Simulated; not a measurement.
Formation energy of Ag2O

The computed numbers are results of PBEsol, scalar-relativistic (no spin polarisation) in a plane-wave PAW code at 420 eV, Γ-centred 12×12×6 mesh, 0.05 eV Gaussian smearing; PAW files: the program's generated set soft_2.

The chain of runs began from a cell as deposited in COD, expanded in volume. Of that entry: the entry's cell lengths or inner coordinates differ somewhat from later room-temperature determinations. The relaxed cell keeps the space group but stands far from the database's in volume, proportions or bond lengths, so the results may not describe the measured structure. The database's entry of this formula in the relaxed cell's space group, P-3m1, has axes of 3.072 × 3.072 × 4.941 Å and 13.46 Å³/atom (1963), the relaxed one 3.084 × 3.084 × 4.982 Å and 13.68.

Symmetry: P-3m1, No. 164, trigonal system. The conventional cell has a = 3.084 Å, b = 3.084 Å, c = 4.982 Å, α = 90.00°, β = 90.00°, γ = 120.00°. Around Ag (site symmetry 3m) lie 3 O at 2.30 Å. Around O (site symmetry -3m) lie 6 Ag at 2.30 Å. (Shells end 15 % past the nearest neighbour.)

The elements were computed in their standard states (gases as isolated molecules) with the same datasets, cutoff and functional. Absolute energies hang on the potentials; compare differences alone.

Energy of the relaxed cell (3 atoms, smearing extrapolated to zero): -15602.750 eV. Elements, in eV/atom: Ag -7522.250, O -558.283.

**Question.** What is the formation energy?

**Answer.** [-15602.750 − (2 × -7522.250 + 1 × -558.283)] / 3 = 0.01 eV/atom, or 1 kJ per mole of atoms.

The value is for 0 K, without zero-point energy and without any correction for the binding of gas molecules. Uncorrected semilocal values for oxides, chalcogenides and halides often miss by tenths of an eV an atom. A positive value means that this structure is unstable even against the elements at this level.

Timing: the PBEsol single point behind this (3 atoms in its input) took 13 s of wall time on 4 threads of Arm Neoverse N1, with a peak memory of 0.5 GiB. Command: `dft run input.yaml --threads 4 --pin off --max-ram 4096MiB --backend cpu --events-out ev --progress --plain --runs-dir out`. The host was shared, so the time is rough. The program was a development build.
